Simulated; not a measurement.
# BW2 (I4/mcm): reference runs

How does BW2 come out in PBEsol? The cell is run as given and disturbed.

All numbers are computed with an electronic-structure code; they aren't measurements. Logs are shortened: lines on timing, memory, paths and dates and some standing lists are left out, and cuts for length are marked.

## 1. The structure

It takes space group I4/mcm (No. 140, tetragonal). Conventional cell: a = 5.568 Å, b = 5.568 Å, c = 4.744 Å, α = 90.00°, β = 90.00°, γ = 90.00°. W (site symmetry m2m) is surrounded by 4 B at 2.38 Å and 3 W at 2.66 to 2.69 Å. Around B (site symmetry 422) lie 2 B at 2.37 Å and 8 W at 2.38 Å.

## 2. Single point, PBEsol

Input file input.yaml:

```yaml
crystal:
  lattice:
    - [-2.784, 2.784, 2.372]
    - [2.784, -2.784, 2.372]
    - [2.784, 2.784, -2.372]
  atoms:
    - { symbol: W, position: [0.8308, 0.6692, 0.5] }
    - { symbol: W, position: [0.3308, 0.8308, 0.1616] }
    - { symbol: W, position: [0.1692, 0.3308, 0.5] }
    - { symbol: W, position: [0.6692, 0.1692, 0.8384] }
    - { symbol: B, position: [0.75, 0.75, 0.0] }
    - { symbol: B, position: [0.25, 0.25, 0.0] }
kpoints:
  mp_grid: { grid: [7, 7, 7] }
scf:
  occupations: { method: fermi_dirac, width: 0.05 }
hamiltonian:
  xc: pbesol
  pseudopotentials: { kind: all_electron, lapw: { basis_error: 0.001 } }
output:
  forces: true
  stress: true
  eigenvalues: true
  populations: true
```

Potentials or basis: all-electron LAPW, scalar-relativistic.

Run with:

```bash
$ dft run input.yaml --threads 4 --pin off --max-ram 12288MiB --backend cpu --events-out ev --progress --plain --runs-dir out
```

The log of the run:

```text
Warning: RAYON_NUM_THREADS=4 ignored (pool sized by the plan → 4); use --threads N
W: projections on atomic orbitals take those of the free atom 1s2 2s2 2p6 3s2 3p6 3d10 4s2 4p6 4d10 4f14 5s2 5p6 5d4 6s2, of charge +0.00 (hamiltonian.pseudopotentials.projection_atoms)
B: projections on atomic orbitals take those of the free atom 1s2 2s2 2p1, of charge +0.00 (hamiltonian.pseudopotentials.projection_atoms)
LAPW: plane waves up to 8.995 Å⁻¹, error target 1.0e-3 eV per atom; small_component_spin mean_spin; B in spheres of 1.052 Å, 5 of its electrons in bands, Dirac shells []; W in spheres of 1.332 Å, 44 of its electrons in bands, Dirac shells [] (how accurate: hamiltonian.pseudopotentials.lapw.basis_error, Limitations)
Engine: dft, aarch64-unknown-linux-gnu
Pseudopotentials: kind: all_electron
Pseudopotential: W, LAPW, valence charge 44, lapw/all_electron/scalar/gaussian/W, Koelling and Harmon's equation, gaussian nucleus
Pseudopotential: B, LAPW, valence charge 5, lapw/all_electron/scalar/gaussian/B, Koelling and Harmon's equation, gaussian nucleus
Functional definition: PBEsol
  exchange = pbesol_x
  correlation = pbesol_c
Crystal: 6 atoms, lattice volume = 73.538 Å³
Basis set: ecut = 308.2637655826191 eV, 927 PW (Γ), exchange–correlation at level 2
Bands: 112, of which v1, the nominal top of the filled ones, is band 93 counted from 1 (92 counted from 0)
Symmetry: 16 space group operations
Space group: I4/mcm (ITA 140), of the structure as read, at distance tolerance 4.2e-5 Å
k-points: 40 of 343
Non-local potential: W, projectors of the file, none
Non-local potential: B, projectors of the file, none
Initial density: superposition of atomic densities (chi_scale 0.1, normalization cell, long waves kept (reshape's long-wave potential 0.00 eV rms))
Initial wavefunctions: plane waves of lowest kinetic energy (no species holds an atomic orbital)
Functional: x = pbesol(κ = 0.804, μ = 0.12345679012345678), c = pbesol(β = 0.046)
iter 1 solved again at ethr=1.78e-3 eV; its pass at ethr=1.00e-1 eV (dr2=3.32e0 eV) is discarded
SCF iter   1: F=—  HF=-1757645.520235 eV  |F-HF|=—  |Δ(HF+E_count)|=         —  Δρ=5.83e-2  dr2=3.32e0  ethr=1.78e-3  ⟨swp⟩=2.0  Hψ=27217  notcnv=0
preconditioner: auto → Kerker (q_TF=auto, 3.185 Å⁻¹)  [metal: Δε(μ)=0.032 eV  Ē_g=28.608 eV  σ=0.050 eV  W_gap=0.16  n_scr=42 (ndim 8)  ℏωp=45.4 eV  f_vac=0.000  D(μ)=3.13/eV (n_scr^D=18)]
SCF iter   2: F=—  HF=-1757643.789151 eV  |F-HF|=—  |Δ(HF+E_count)|=    1.73e0  Δρ=2.25e-2  dr2=3.91e-1  ethr=1.78e-3  ⟨swp⟩=2.1  Hψ=13643  notcnv=0
SCF iter   3: F=—  HF=-1757643.691168 eV  |F-HF|=—  |Δ(HF+E_count)|=         —  Δρ=1.55e-2  dr2=2.08e-1  ethr=2.10e-4  ⟨swp⟩=2.0  Hψ=13401  notcnv=0
the basis was enlarged: its passes take 1.7 MiB over the memory plan, 4 of 4 planned eigensolver slots
SCF iter   4: F=—  HF=-1757643.654759 eV  |F-HF|=—  |Δ(HF+E_count)|=   3.64e-2  Δρ=8.23e-3  dr2=6.15e-2  ethr=1.12e-4  ⟨swp⟩=2.0  Hψ=13295  notcnv=0
iter 5 solved again at ethr=2.97e-6 eV; its pass at ethr=3.31e-5 eV (dr2=5.53e-3 eV) is discarded
SCF iter   5: F=—  HF=-1757643.649104 eV  |F-HF|=—  |Δ(HF+E_count)|=   5.66e-3  Δρ=2.31e-3  dr2=5.53e-3  ethr=2.97e-6  ⟨swp⟩=2.0  Hψ=22260  notcnv=0
SCF iter   6: F=—  HF=-1757643.648976 eV  |F-HF|=—  |Δ(HF+E_count)|=   1.28e-4  Δρ=6.49e-4  dr2=2.99e-4  ethr=2.97e-6  ⟨swp⟩=2.0  Hψ=13398  notcnv=0
SCF iter   7: F=—  HF=-1757643.648943 eV  |F-HF|=—  |Δ(HF+E_count)|=   3.26e-5  Δρ=1.92e-4  dr2=3.79e-5  ethr=1.61e-7  ⟨swp⟩=2.0  Hψ=13398  notcnv=0
SCF iter   8: F=—  HF=-1757643.648932 eV  |F-HF|=—  |Δ(HF+E_count)|=   1.19e-5  Δρ=4.13e-5  dr2=1.35e-6  ethr=2.04e-8  ⟨swp⟩=2.0  Hψ=13398  notcnv=0
SCF iter   9: F=—  HF=-1757643.648931 eV  |F-HF|=—  |Δ(HF+E_count)|=   8.79e-7  Δρ=1.75e-5  dr2=1.99e-7  ethr=7.24e-10  ⟨swp⟩=2.0  Hψ=13398  notcnv=0
SCF iter  10: F=-1757643.648931 eV  HF=-1757643.648931 eV  |F-HF|=4.89e-9  |Δ(HF+E_count)|=   1.14e-7  Δρ=4.33e-6  dr2=1.04e-8  ethr=1.07e-10  ⟨swp⟩=2.0  Hψ=13398  notcnv=0
SCF 1 converged in 10 iterations: F = -1757643.648931 eV  dr2 = 1.04e-8
SCF converged after 10 iterations
Free energy (F): -1757643.648931 eV
Harris-Foulkes:  -1757643.648931 eV  (|F-HF|=4.89e-9)
Internal energy: -1757643.622034 eV  (E = F + TS)
E sigma→0 (E₀):  -1757643.635482 eV
Entropy (-TS):   -0.026896 eV (-4.483 meV/atom)
Fermi energy:    27.295954 eV
--- Per-component energies (eV) ---
  E_band       = -18172.594525
  E_kinetic    = 1968122.139190
  E_xc         = -35032.932512
  E_electrostatic = -3690732.828713  (all electrons and nuclei)
  E_smearing   = -0.026896  (= −TS)
  E_closure    = 0.000000  (closes the sum)
  E_atoms      = -1757578.559115  (free atoms, spherical and without spin; not in F)
  Σ components = -1757643.648931   (vs F -1757643.648931, Δ=0.00e0)
  Basis errors (estimates in eV, not in F): energy 2.1e-4 per atom: plane waves 1.7e-4 (8.5e-5 summed), levels above the bands 1.9e-102, relativity 3.6e-8, radial functions 4.1e-5, core shells 6.2e-8; eigenvalues (radial functions only) 1.2e-6; not estimated: angular momenta, meshes, grids; target (lapw.basis_error) 1.0e-3; muffin-tin radii B 1.052 Å, W 1.332 Å
--- Forces (eV/Å), atoms counted from 1 ---
  atom   1  W      0.07500750    -0.07500750     0.00000000
  atom   2  W     -0.07500750    -0.07500750     0.00000000
  atom   3  W     -0.07500750     0.07500750    -0.00000000
  atom   4  W      0.07500750     0.07500750     0.00000000
  atom   5  B     -0.00000000    -0.00000000     0.00000000
  atom   6  B      0.00000000     0.00000000     0.00000000
  max |Σ_I F_I| component: 4.16e-17 eV/Å
--- Stress (GPa, compression-positive) ---
       -3.926296       0.000000      -0.000000
        0.000000      -3.926296       0.000000
       -0.000000       0.000000      -2.330470
  P = ⅓ Tr σ = -3.3944 GPa (-33.944 kbar)
--- Band table (eV; the first three rows and the last of 40) ---
  k-point 0: bands = ["-390.3001", "-390.3001", "-390.3001", "-390.3001", "-390.2828", "-390.2828", "-390.2828", "-390.2828", "-390.2649", "-390.2649", "-390.2649", "-390.2649", "-205.5989", "-205.5989", "-205.5989", "-205.5989", "-205.5753", "-205.5753", "-205.5753", "-205.5753", "-205.5697", "-205.5697", "-205.5697", "-205.5697", "-205.5565", "-205.5565", "-205.5565", "-205.5565", "-205.5470", "-205.5470", "-205.5470", "-205.5470", "-145.5721", "-145.5719", "-46.7804", "-46.6951", "-46.6216", "-46.6216", "-11.3904", "-11.3519", "-11.3519", "-11.2740", "-11.2740", "-11.1471", "-11.1117", "-10.8369", "-10.7777", "-10.4682", "-10.4484", "-10.4484", "-0.9710", "-0.9710", "-0.9662", "-0.9662", "-0.9562", "-0.9561", "-0.9549", "-0.9548", "-0.9525", "-0.9513", "-0.9476", "-0.9476", "-0.9464", "-0.9433", "-0.9369", "-0.9369", "-0.9316", "-0.9278", "-0.9278", "-0.9271", "-0.9261", "-0.9254", "-0.9189", "-0.9178", "-0.8836", "-0.8836", "-0.8799", "-0.8799", "15.0273", "19.0165", "21.3302", "22.5611", "22.5611", "22.7156", "22.9833", "23.7898", "23.7898", "24.0442", "24.0442", "24.5446", "25.8305", "26.2132", "27.3103", "28.0462", "28.0462", "28.7210", "29.7091", "29.7091", "30.7144", "32.9948", "32.9948", "33.0985", "33.1454", "33.2868", "33.2868", "33.6759", "34.6722", "34.8525", "36.2644", "36.2644", "36.2999", "39.2958"]
  k-point 1: bands = ["-390.3001", "-390.3001", "-390.3001", "-390.3001", "-390.2828", "-390.2828", "-390.2828", "-390.2828", "-390.2649", "-390.2649", "-390.2649", "-390.2649", "-205.5989", "-205.5989", "-205.5989", "-205.5989", "-205.5753", "-205.5753", "-205.5753", "-205.5753", "-205.5697", "-205.5697", "-205.5697", "-205.5697", "-205.5565", "-205.5565", "-205.5565", "-205.5565", "-205.5470", "-205.5470", "-205.5470", "-205.5470", "-145.5721", "-145.5719", "-46.7743", "-46.6960", "-46.6269", "-46.6216", "-11.3959", "-11.3757", "-11.3522", "-11.2746", "-11.2744", "-11.1138", "-11.0601", "-10.8662", "-10.7456", "-10.5002", "-10.4749", "-10.4517", "-0.9716", "-0.9716", "-0.9663", "-0.9661", "-0.9558", "-0.9556", "-0.9556", "-0.9548", "-0.9526", "-0.9519", "-0.9478", "-0.9470", "-0.9464", "-0.9440", "-0.9371", "-0.9357", "-0.9340", "-0.9312", "-0.9280", "-0.9243", "-0.9240", "-0.9214", "-0.9177", "-0.9172", "-0.8854", "-0.8836", "-0.8816", "-0.8798", "15.2738", "19.1704", "20.9001", "21.9753", "22.9857", "23.0777", "23.1863", "23.3399", "23.7831", "23.7941", "24.1193", "24.4791", "25.9713", "26.2614", "27.2772", "27.5043", "27.6800", "29.2555", "29.7580", "30.2586", "30.8575", "32.2257", "32.6173", "32.6602", "32.7215", "33.2679", "33.5401", "34.3051", "34.7034", "34.8402", "36.4876", "36.5833", "37.2917", "39.2813"]
  k-point 2: bands = ["-390.3001", "-390.3001", "-390.3001", "-390.3001", "-390.2828", "-390.2828", "-390.2828", "-390.2828", "-390.2649", "-390.2649", "-390.2649", "-390.2649", "-205.5989", "-205.5989", "-205.5989", "-205.5989", "-205.5753", "-205.5753", "-205.5753", "-205.5753", "-205.5697", "-205.5697", "-205.5697", "-205.5697", "-205.5565", "-205.5565", "-205.5565", "-205.5565", "-205.5470", "-205.5470", "-205.5470", "-205.5470", "-145.5721", "-145.5719", "-46.7589", "-46.6976", "-46.6410", "-46.6217", "-11.4228", "-11.3662", "-11.3528", "-11.2692", "-11.2498", "-11.0622", "-10.9995", "-10.9307", "-10.6736", "-10.6090", "-10.4964", "-10.4621", "-0.9730", "-0.9728", "-0.9664", "-0.9659", "-0.9562", "-0.9551", "-0.9551", "-0.9545", "-0.9535", "-0.9524", "-0.9482", "-0.9477", "-0.9448", "-0.9445", "-0.9419", "-0.9379", "-0.9331", "-0.9279", "-0.9275", "-0.9227", "-0.9226", "-0.9164", "-0.9145", "-0.9133", "-0.8903", "-0.8866", "-0.8836", "-0.8798", "15.9387", "19.5953", "20.2237", "21.4004", "22.2392", "23.0856", "23.3191", "23.3409", "23.6817", "23.9110", "24.2992", "24.3992", "26.2965", "26.7645", "26.8782", "27.0006", "27.2159", "29.6313", "29.7991", "31.0440", "31.1333", "31.2239", "32.0002", "32.1126", "32.4789", "32.8716", "33.8639", "34.7084", "34.9270", "35.4093", "37.0430", "37.2123", "38.3779", "38.4770"]
  k-point 39: bands = ["-390.3001", "-390.3001", "-390.3001", "-390.3001", "-390.2828", "-390.2828", "-390.2828", "-390.2828", "-390.2649", "-390.2649", "-390.2649", "-390.2649", "-205.5989", "-205.5989", "-205.5989", "-205.5989", "-205.5753", "-205.5753", "-205.5753", "-205.5753", "-205.5697", "-205.5697", "-205.5697", "-205.5697", "-205.5565", "-205.5565", "-205.5565", "-205.5565", "-205.5470", "-205.5470", "-205.5470", "-205.5470", "-145.5721", "-145.5719", "-46.7038", "-46.6976", "-46.6694", "-46.6487", "-11.6489", "-11.4399", "-11.3923", "-11.1722", "-11.1562", "-11.0869", "-10.8278", "-10.8140", "-10.6192", "-10.6148", "-10.5644", "-10.5506", "-0.9766", "-0.9729", "-0.9692", "-0.9626", "-0.9625", "-0.9585", "-0.9544", "-0.9543", "-0.9518", "-0.9499", "-0.9497", "-0.9441", "-0.9415", "-0.9403", "-0.9395", "-0.9367", "-0.9341", "-0.9339", "-0.9224", "-0.9196", "-0.9101", "-0.9097", "-0.9090", "-0.9052", "-0.8996", "-0.8981", "-0.8947", "-0.8883", "18.0768", "19.5041", "20.2739", "20.2871", "21.3520", "22.2472", "22.7372", "23.5088", "23.8018", "24.6399", "24.7558", "25.0143", "25.4336", "26.0358", "26.4700", "27.3534", "27.7039", "27.8267", "28.7605", "29.6603", "30.0076", "30.2102", "30.6289", "31.4860", "32.4182", "33.7887", "34.0831", "36.0145", "36.4086", "37.2924", "38.0578", "38.5457", "39.8427", "39.8877"]
--- Löwdin populations: 6 sites ---
  site symbol       q [e]
     0      W     73.5639
     1      W     73.5639
     2      W     73.5639
     3      W     73.5639
     4      B      5.7032
     5      B      5.7032
  spilling = 0.001105 (of n_electrons = 306.000000)
```

It took 39 s on 4 threads of Arm Neoverse V1, shared host; peak memory 1.1 GiB.

Results:

- Free energy: -1757643.6489 eV
- Pressure: -3.4 GPa
- Largest force: 0.106 eV/Å
- Band gap on the k mesh: none (metal or under the smearing width)
- Loewdin charges: W +0.44; B -0.70 e

Forces in eV/Å, atoms in the order of the input:
```
W    0.075 -0.075  0.000
W   -0.075 -0.075  0.000
W   -0.075  0.075  0.000
W    0.075  0.075  0.000
B    0.000  0.000  0.000
B    0.000  0.000  0.000
```

Levels at points of the mesh, in eV from the Fermi level:
| k point | band 91 | band 92 | band 93 | band 94 | band 95 | band 96 |
| --- | --- | --- | --- | --- | --- | --- |
| (0.00, 0.00, 0.00) | -1.47 | -1.08 | 0.01 | 0.75 | 0.75 | 1.43 |

Caveat: the atomic charges don't sum to the cell's charge.

## 3. Equation of state, PBEsol

Potentials or basis: all-electron LAPW, scalar-relativistic.

This step only gathers the single runs of the series.

What came out:

```yaml
Equilibrium_volume: 12.13 Å³/atom
Bulk_modulus_at_fixed_shape_and_positions: 347 GPa
Pressure_derivative_of_the_bulk_modulus: 4.1
```

Energy against volume, from the lowest point:
```csv
volume (Å³/atom),energy (meV/atom)
11.521,35.32
11.766,11.45
12.011,0.08
12.256,0.00
12.501,10.13
12.747,29.47
12.992,57.11
```

Caveat: the cell was scaled at fixed shape and fractional positions, which overstates the stiffness of a crystal with free parameters, most of all of layers and chains. The run has no spin-orbit coupling, so splittings on W are missing.

[end of part 1 of 2]
